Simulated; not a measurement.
**TiO under changes of volume**

One of the cells (10.323 Å³/atom); the others are scaled copies at fixed shape and fractional positions:

```
CELL_PARAMETERS angstrom
4.98909 0.00000 0.00000
-2.49454 4.32068 0.00000
0.00000 0.00000 2.87331
ATOMIC_POSITIONS crystal
Ti 0.00000 0.00000 0.00000
Ti 0.33333 0.66667 0.50000
Ti 0.66667 0.33333 0.50000
O 0.00000 0.39444 0.00000
O 0.39444 0.00000 0.00000
O 0.60556 0.60556 0.00000
```

The cell comes from a database or a generator and needn't be the stable form of this composition.

| Quantity | Value |
| --- | --- |
| Program | unnamed code |
| Functional | PBE |
| Potentials or basis | built-in PAW |
| Cutoff | 420 eV (not typed: the program's choice for these potentials) |
| k mesh | 6 × 6 × 9 |
| Occupations | fermi-dirac, width 0.05 eV |
| Spin | no spin polarisation |

```tsv
volume (Å³/atom)	energy over the lowest point (meV/atom)	pressure (GPa)	largest force (eV/Å)
9.704	39.86	18.8	0.187
9.910	?	?	?
10.117	6.69	7.4	0.046
10.323	0.42	2.5	0.018
10.529	0.00	-1.8	0.077
10.736	5.01	-5.8	0.133
10.942	14.78	-9.3	0.184
```

What does the run at 9.910 Å³/atom give?

Energy over the lowest point 19.59 meV/atom; pressure 12.8 GPa; largest force 0.114 eV/Å.

Worked out: A Birch-Murnaghan fit of order 3 (a polynomial in V^(-2/3)) to the other rows has its minimum at 10.44 Å³/atom with B0 = V·E''(V) = 220 GPa and B' = 4.3 at fixed shape and positions, which overstates the stiffness. It gives 19.65 meV/atom at 9.910 Å³/atom, against the run's 19.59, and -dE/dV = 12.8 GPa, against 12.8.

Energies are extrapolated to zero smearing.

Run times: 7 timed runs behind this (PBE single point; inputs of 6 atoms) took 3.2 to 4.8 s of wall time each (median 3.2 s), on 2 threads of Intel Xeon at 2.7 GHz. Launch command: `dft run input.yaml --threads 2 --pin off --max-ram 5120MiB --backend cpu --events-out ev --progress --plain --runs-dir out`. The hosts were shared with other jobs. The program was a development build.
